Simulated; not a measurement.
Input for the program (plane-wave DFT, PAW):

```yaml
crystal:
  lattice:
    - [6.4211062352, 0.0, 0.0]
    - [-3.2105531176, 5.5608411201, 0.0]
    - [0.0, 0.0, 11.3755108527]
  atoms:
    - { symbol: Rb, position: [0.0, 0.0, 0.25] }
    - { symbol: Rb, position: [0.0, 0.0, 0.75] }
    - { symbol: Rb, position: [0.3333333333, 0.6666666667, 0.5805972414] }
    - { symbol: Rb, position: [0.6666666667, 0.3333333333, 0.0805972414] }
    - { symbol: Rb, position: [0.6666666667, 0.3333333333, 0.4194027586] }
    - { symbol: Rb, position: [0.3333333333, 0.6666666667, 0.9194027586] }
    - { symbol: Sb, position: [0.3333333333, 0.6666666667, 0.25] }
    - { symbol: Sb, position: [0.6666666667, 0.3333333333, 0.75] }
basis:
  ecutwfc: 420
kpoints:
  mp_grid: { grid: [6, 6, 4] }
hamiltonian:
  xc: pbe
  dispersion: d3bj
scf:
  occupations: { method: gaussian, width: 0.01 }
output:
  forces: true
  stress: true
  eigenvalues: true
relax:
  adjacent_minimum: "off"
  f_tol: 0.005
  max_steps: 50
  cell: { stress_tol: 0.05 }
```

Run as
```bash
dft run input.yaml --threads 2 --pin off --max-ram 5120MiB --backend cpu --events-out ev --progress --plain --runs-dir out
```

Computed with DFT PBE+D3(BJ), scalar-relativistic, plane waves, PAW.

From the run's log, abridged:

```
Pseudopotentials: kind: paw
Pseudopotential: Rb, paw, valence charge 9, recommended cutoff 420 eV (normal)
Pseudopotential: Sb, paw, valence charge 15, recommended cutoff 420 eV (normal)
Functional definition: PBE
Crystal: 8 atoms, lattice volume = 406.183 Å³
Basis set: ecut = 420 eV, 7947 PW (Γ), exchange–correlation on 90×90×160 points (8 copies of the dense FFT grid, shifted against one another)
Bands: 51, of which v1, the nominal top of the filled ones, is band 42 counted from 1 (41 counted from 0)
Symmetry: 24 space group operations
Space group: P63/mmc (ITA 194), of the structure as read, at distance tolerance 7.4e-5 Å
k-points: 21 of 144
Initial density: superposition of atomic densities (neutral atoms: chi_scale 0, normalization atom), corrected by the library's trained network
Initial wavefunctions: pseudopotential atomic-orbital guess
Functional: x = pbe(κ = 0.804, μ = 0.21951497), c = pbe(β = 0.06672455)
SCF iter   1: F=—  HF=-32577.585496 eV  |F-HF|=—  |Δ(HF+E_count)|=         —  Δρ=9.57e-4  dr2=7.05e-3  ethr=1.77e-3  ⟨swp⟩=10.9  Hψ=4960  notcnv=0
SCF iter   2: F=—  HF=-32577.585083 eV  |F-HF|=—  |Δ(HF+E_count)|=   4.13e-4  Δρ=5.67e-4  dr2=2.66e-3  ethr=8.40e-6  ⟨swp⟩=4.5  Hψ=2831  notcnv=0  defer=62
SCF iter   3: F=—  HF=-32577.586769 eV  |F-HF|=—  |Δ(HF+E_count)|=   1.69e-3  Δρ=2.67e-4  dr2=7.07e-4  ethr=3.17e-6  ⟨swp⟩=4.0  Hψ=2096  notcnv=0  defer=62
SCF iter   4: F=—  HF=-32577.587018 eV  |F-HF|=—  |Δ(HF+E_count)|=   2.49e-4  Δρ=1.08e-4  dr2=7.40e-5  ethr=8.42e-7  ⟨swp⟩=2.0  Hψ=1890  notcnv=0  defer=62
SCF iter   5: F=—  HF=-32577.586981 eV  |F-HF|=—  |Δ(HF+E_count)|=   3.72e-5  Δρ=2.75e-5  dr2=1.04e-5  ethr=8.81e-8  ⟨swp⟩=2.9  Hψ=1928  notcnv=0  defer=62
SCF iter   6: F=—  HF=-32577.586992 eV  |F-HF|=—  |Δ(HF+E_count)|=   1.16e-5  Δρ=1.20e-5  dr2=6.83e-7  ethr=1.24e-8  ⟨swp⟩=2.3  Hψ=1563  notcnv=0  defer=62
SCF iter   7: F=-32577.586992 eV  HF=-32577.586993 eV  |F-HF|=3.02e-8  |Δ(HF+E_count)|=   1.75e-7  Δρ=4.84e-6  dr2=8.52e-8  ethr=1.19e-10  ⟨swp⟩=12.0  Hψ=6088  notcnv=0
SCF 1 converged in 7 iterations: F = -32577.586992 eV  dr2 = 8.52e-8
relax step   1: F+E_penalty+E_count = -32577.58699248 eV  Δ(F+E_penalty+E_count) = +0.000e0 eV  max|allowed force component| = 1.466e-3 eV/Å  Δτ_max = 0.0000 Å  P = -0.593 GPa  Ω = 406.183 Å³  (7 SCF iters, dr2 threshold 1.00e-7 eV, accepted)
Crystal: 8 atoms, lattice volume = 397.888 Å³
Basis set: ecut = 420 eV, 7849 PW (Γ), exchange–correlation on 90×90×160 points (8 copies of the dense FFT grid, shifted against one another)
Initial density: handed on by an earlier stage of this run
Initial wavefunctions: those handed on with the density
SCF iter   1: F=—  HF=-32577.612880 eV  |F-HF|=—  |Δ(HF+E_count)|=         —  Δρ=3.29e-4  dr2=7.60e-4  ethr=6.27e-7  ⟨swp⟩=4.1  Hψ=5905  notcnv=0
SCF iter   2: F=—  HF=-32577.612815 eV  |F-HF|=—  |Δ(HF+E_count)|=   6.42e-5  Δρ=1.72e-4  dr2=2.34e-4  ethr=6.27e-7  ⟨swp⟩=2.0  Hψ=1827  notcnv=0
SCF iter   3: F=—  HF=-32577.612853 eV  |F-HF|=—  |Δ(HF+E_count)|=   3.80e-5  Δρ=6.98e-5  dr2=4.78e-5  ethr=2.78e-7  ⟨swp⟩=2.0  Hψ=1116  notcnv=0
SCF iter   4: F=—  HF=-32577.612876 eV  |F-HF|=—  |Δ(HF+E_count)|=   2.30e-5  Δρ=1.25e-5  dr2=1.31e-6  ethr=5.70e-8  ⟨swp⟩=2.8  Hψ=1742  notcnv=0
SCF iter   5: F=-32577.612879 eV  HF=-32577.612879 eV  |F-HF|=8.42e-8  |Δ(HF+E_count)|=   2.34e-6  Δρ=3.23e-6  dr2=7.10e-8  ethr=9.52e-10  ⟨swp⟩=8.9  Hψ=5407  notcnv=0
SCF 2 converged in 5 iterations: F = -32577.612879 eV  dr2 = 7.10e-8
relax step   2: F+E_penalty+E_count = -32577.61287878 eV  Δ(F+E_penalty+E_count) = -2.589e-2 eV  max|allowed force component| = 2.005e-2 eV/Å  Δτ_max = 0.0045 Å  P = -0.400 GPa  Ω = 397.888 Å³  energy of the carried Pulay correction = +2.448e-4 eV  (5 SCF iters, dr2 threshold 8.00e-7 eV, accepted)
Crystal: 8 atoms, lattice volume = 380.882 Å³
Basis set: ecut = 420 eV, 7501 PW (Γ), exchange–correlation on 90×90×160 points (8 copies of the dense FFT grid, shifted against one another)
SCF iter   1: F=—  HF=-32577.634498 eV  |F-HF|=—  |Δ(HF+E_count)|=         —  Δρ=8.42e-4  dr2=5.13e-3  ethr=4.68e-6  ⟨swp⟩=4.9  Hψ=6128  notcnv=0
SCF iter   2: F=—  HF=-32577.633617 eV  |F-HF|=—  |Δ(HF+E_count)|=   8.81e-4  Δρ=4.14e-4  dr2=1.29e-3  ethr=4.68e-6  ⟨swp⟩=2.9  Hψ=1837  notcnv=0
SCF iter   3: F=—  HF=-32577.633666 eV  |F-HF|=—  |Δ(HF+E_count)|=   4.96e-5  Δρ=1.36e-4  dr2=1.70e-4  ethr=1.53e-6  ⟨swp⟩=2.3  Hψ=1390  notcnv=0
SCF iter   4: F=—  HF=-32577.633597 eV  |F-HF|=—  |Δ(HF+E_count)|=   6.93e-5  Δρ=3.48e-5  dr2=1.34e-5  ethr=2.03e-7  ⟨swp⟩=3.0  Hψ=1868  notcnv=0
SCF iter   5: F=—  HF=-32577.633609 eV  |F-HF|=—  |Δ(HF+E_count)|=   1.24e-5  Δρ=1.16e-5  dr2=1.10e-6  ethr=1.59e-8  ⟨swp⟩=2.7  Hψ=1802  notcnv=0
SCF iter   6: F=-32577.633611 eV  HF=-32577.633611 eV  |F-HF|=6.68e-8  |Δ(HF+E_count)|=   2.09e-6  Δρ=2.31e-6  dr2=3.82e-8  ethr=4.76e-10  ⟨swp⟩=9.9  Hψ=5637  notcnv=0
SCF 3 converged in 6 iterations: F = -32577.633611 eV  dr2 = 3.82e-8
relax step   3: F+E_penalty+E_count = -32577.63361143 eV  Δ(F+E_penalty+E_count) = -2.073e-2 eV  max|allowed force component| = 6.600e-3 eV/Å  Δτ_max = 0.0212 Å  P = +0.047 GPa  Ω = 380.882 Å³  energy of the carried Pulay correction = +7.629e-4 eV  (6 SCF iters, dr2 threshold 4.00e-7 eV, accepted)
Crystal: 8 atoms, lattice volume = 382.650 Å³
Basis set: ecut = 420 eV, 7513 PW (Γ), exchange–correlation on 90×90×160 points (8 copies of the dense FFT grid, shifted against one another)
SCF iter   1: F=—  HF=-32577.634035 eV  |F-HF|=—  |Δ(HF+E_count)|=         —  Δρ=1.22e-4  dr2=1.03e-4  ethr=1.41e-7  ⟨swp⟩=3.1  Hψ=5626  notcnv=0
SCF iter   2: F=—  HF=-32577.634006 eV  |F-HF|=—  |Δ(HF+E_count)|=   2.90e-5  Δρ=5.60e-5  dr2=2.03e-5  ethr=1.22e-7  ⟨swp⟩=2.0  Hψ=1617  notcnv=0
SCF iter   3: F=—  HF=-32577.633999 eV  |F-HF|=—  |Δ(HF+E_count)|=   6.25e-6  Δρ=1.68e-5  dr2=2.06e-6  ethr=2.41e-8  ⟨swp⟩=2.0  Hψ=1602  notcnv=0
SCF iter   4: F=—  HF=-32577.633867 eV  |F-HF|=—  |Δ(HF+E_count)|=   1.32e-4  Δρ=4.47e-6  dr2=2.58e-7  ethr=2.45e-9  ⟨swp⟩=3.0  Hψ=1743  notcnv=0
SCF iter   5: F=—  HF=-32577.633868 eV  |F-HF|=—  |Δ(HF+E_count)|=   1.35e-7  Δρ=1.55e-6  dr2=1.93e-8  ethr=3.07e-10  ⟨swp⟩=3.0  Hψ=1991  notcnv=0
SCF iter   6: F=-32577.633868 eV  HF=-32577.633868 eV  |F-HF|=1.27e-9  |Δ(HF+E_count)|=   3.28e-8  Δρ=3.04e-7  dr2=7.83e-10  ethr=1.20e-11  ⟨swp⟩=7.0  Hψ=4344  notcnv=0
SCF 4 converged in 6 iterations: F = -32577.633868 eV  dr2 = 7.83e-10
relax step   4: F+E_penalty+E_count = -32577.63386755 eV  Δ(F+E_penalty+E_count) = -2.561e-4 eV  max|allowed force component| = 2.255e-3 eV/Å  Δτ_max = 0.0047 Å  P = -0.002 GPa  Ω = 382.650 Å³  energy of the carried Pulay correction = +7.080e-4 eV  (6 SCF iters, dr2 threshold 1.01e-8 eV, accepted)
Basis set: ecut = 420 eV, 7513 PW (Γ), exchange–correlation on 90×90×150 points (8 copies of the dense FFT grid, shifted against one another)
Initial wavefunctions: pseudopotential atomic-orbital guess (no wavefunctions were taken with the density)
SCF iter   1: F=—  HF=-32577.633372 eV  |F-HF|=—  |Δ(HF+E_count)|=         —  Δρ=2.32e-5  dr2=2.50e-7  ethr=3.42e-7  ⟨swp⟩=5.6  Hψ=8856  notcnv=0
SCF iter   2: F=—  HF=-32577.633097 eV  |F-HF|=—  |Δ(HF+E_count)|=   2.75e-4  Δρ=1.18e-5  dr2=6.45e-8  ethr=2.97e-10  ⟨swp⟩=2.9  Hψ=2145  notcnv=0
SCF iter   3: F=—  HF=-32577.633097 eV  |F-HF|=—  |Δ(HF+E_count)|=   2.56e-7  Δρ=9.83e-7  dr2=5.24e-9  ethr=7.68e-11  ⟨swp⟩=2.0  Hψ=1827  notcnv=0
SCF iter   4: F=—  HF=-32577.633097 eV  |F-HF|=—  |Δ(HF+E_count)|=  2.91e-10  Δρ=2.43e-7  dr2=1.59e-10  ethr=6.24e-12  ⟨swp⟩=2.6  Hψ=1707  notcnv=0
SCF iter   5: F=-32577.633097 eV  HF=-32577.633097 eV  |F-HF|=5.09e-11  |Δ(HF+E_count)|=  1.75e-10  Δρ=7.13e-8  dr2=3.48e-11  ethr=1.00e-12  ⟨swp⟩=6.4  Hψ=4216  notcnv=0
SCF 5 converged in 5 iterations: F = -32577.633097 eV  dr2 = 3.48e-11
SCF converged after 5 iterations
Free energy (F): -32577.633097 eV
Harris-Foulkes:  -32577.633097 eV  (|F-HF|=5.09e-11)
Internal energy: -32577.633097 eV  (E = F + TS)
E sigma→0 (E₀):  -32577.633097 eV
Fermi energy:    4.491683 eV
--- Per-component energies (eV) ---
  E_band       = -959.059511
  E_kinetic    = 1569.748034
  E_local      = -7747.845761  (includes V_loc(G=0)·N_el)
  E_nonlocal   = 1766.003303
  E_hartree    = 2841.322032
  E_xc         = -1060.576717
  E_vxc        = -1014.403545  (∫ρ·V_xc dr)
  E_paw        = -24861.125815  (= ΣΔE_a)
  E_vpaw       = -1215.205842  (= ΣTr[D̂ρ^β])
  E_aug_tail   = -0.000008  (compensation charges beyond the density's cutoff)
  E_ewald      = -5083.476894
  E_disp       = -1.681272  (pairwise vdW)
  E_smearing   =  0.000000  (= −TS)
--- Forces (eV/Å), atoms counted from 1 ---
  atom   1  Rb     0.00000000     0.00000000     0.00000000
  atom   2  Rb     0.00000000     0.00000000     0.00000000
  atom   3  Rb     0.00000000     0.00000000     0.00225498
  atom   4  Rb     0.00000000     0.00000000     0.00225498
  atom   5  Rb     0.00000000     0.00000000    -0.00225498
  atom   6  Rb     0.00000000     0.00000000    -0.00225498
  atom   7  Sb     0.00000000     0.00000000     0.00000000
  atom   8  Sb     0.00000000     0.00000000     0.00000000
--- Stress (GPa, compression-positive) ---
       -0.003482       0.000000       0.000000
        0.000000      -0.003482       0.000000
        0.000000       0.000000       0.002694
  P = ⅓ Tr σ = -0.0014 GPa (-0.014 kbar)
--- Band table (eV; the first three rows and the last of 21) ---
  k-point 0: bands = ["-23.3863", "-23.3568", "-23.3538", "-23.3240", "-23.0716", "-23.0712", "-22.5321", "-22.5319", "-22.5240", "-22.5240", "-22.5240", "-22.5240", "-22.5189", "-22.5189", "-22.5189", "-22.5189", "-7.6474", "-7.6281", "-7.6281", "-7.6245", "-7.5574", "-7.5574", "-7.4810", "-7.4810", "-7.3841", "-7.3841", "-7.3616", "-7.3503", "-7.3030", "-7.2160", "-7.1419", "-7.1419", "-7.1161", "-7.1161", "-2.8244", "-2.6855", "3.4105", "4.0703", "4.0703", "4.2475", "4.2475", "4.2785", "4.5620", "6.5888", "7.0054", "7.0242", "7.0242", "7.8138", "7.8344", "7.8344", "7.8454"]
  k-point 1: bands = ["-23.3839", "-23.3671", "-23.3434", "-23.3265", "-23.0715", "-23.0713", "-22.5320", "-22.5319", "-22.5240", "-22.5240", "-22.5240", "-22.5240", "-22.5189", "-22.5189", "-22.5189", "-22.5189", "-7.6429", "-7.6265", "-7.6212", "-7.6212", "-7.5748", "-7.5748", "-7.4603", "-7.4603", "-7.3954", "-7.3954", "-7.3604", "-7.3518", "-7.2924", "-7.2302", "-7.1375", "-7.1375", "-7.1194", "-7.1194", "-2.8014", "-2.7030", "3.4463", "3.9173", "4.0950", "4.0950", "4.2203", "4.2203", "5.0245", "6.3459", "6.9456", "7.1034", "7.1034", "7.6192", "7.6192", "7.7065", "7.8666"]
  k-point 2: bands = ["-23.3771", "-23.3771", "-23.3334", "-23.3334", "-23.0714", "-23.0714", "-22.5320", "-22.5320", "-22.5240", "-22.5240", "-22.5240", "-22.5240", "-22.5189", "-22.5189", "-22.5189", "-22.5189", "-7.6335", "-7.6335", "-7.6018", "-7.6018", "-7.6018", "-7.6018", "-7.4246", "-7.4246", "-7.4246", "-7.4246", "-7.3566", "-7.3566", "-7.2629", "-7.2629", "-7.1278", "-7.1278", "-7.1278", "-7.1278", "-2.7494", "-2.7494", "3.5984", "3.5984", "4.1565", "4.1565", "4.1565", "4.1565", "5.6701", "5.6701", "7.3237", "7.3237", "7.3237", "7.3237", "7.3346", "7.3346", "7.8792"]
  k-point 20: bands = ["-23.3683", "-23.3683", "-23.3406", "-23.3406", "-23.0732", "-23.0732", "-22.5326", "-22.5326", "-22.5240", "-22.5240", "-22.5239", "-22.5239", "-22.5188", "-22.5188", "-22.5180", "-22.5180", "-7.6860", "-7.6860", "-7.6468", "-7.6468", "-7.6328", "-7.6328", "-7.4497", "-7.4497", "-7.4247", "-7.4247", "-7.2580", "-7.2580", "-7.2538", "-7.2538", "-7.1394", "-7.1394", "-7.1148", "-7.1148", "-2.6044", "-2.6044", "3.7178", "3.7178", "3.7659", "3.7659", "4.3689", "4.3689", "6.0553", "6.0553", "6.4177", "6.4177", "7.6231", "7.6231", "8.1845", "8.1845", "8.3736"]
--- Relaxed structure (4 steps of the walk, 4 accepted, 1 SCFs on fresh bases) ---
  F+E_penalty+E_count = -32577.63309713 eV   max|allowed force component| = 2.255e-3 eV/Å   (the final SCF, on the basis selected at the relaxed cell)
  cell:  # Å, volume = 382.6498 Å³
    - [6.30081655, 0.0, 0.0]
    - [-3.15040827, 5.45666720, 0.0]
    - [0.0, 0.0, 11.12953895]
  atoms:
    - { symbol: Rb, position: [0.0, 0.0, 0.25] }
    - { symbol: Rb, position: [0.0, 0.0, 0.74999999] }
    - { symbol: Rb, position: [0.33333333, 0.66666666, 0.58165179] }
    - { symbol: Rb, position: [0.66666666, 0.33333333, 0.08165179] }
    - { symbol: Rb, position: [0.66666666, 0.33333333, 0.41834820] }
    - { symbol: Rb, position: [0.33333333, 0.66666666, 0.91834820] }
    - { symbol: Sb, position: [0.33333333, 0.66666666, 0.25] }
    - { symbol: Sb, position: [0.66666666, 0.33333333, 0.74999999] }
```

The relaxation met its thresholds.

It took 75 s on 2 threads of Arm Neoverse V1, on a shared host, peak memory 0.82 GiB.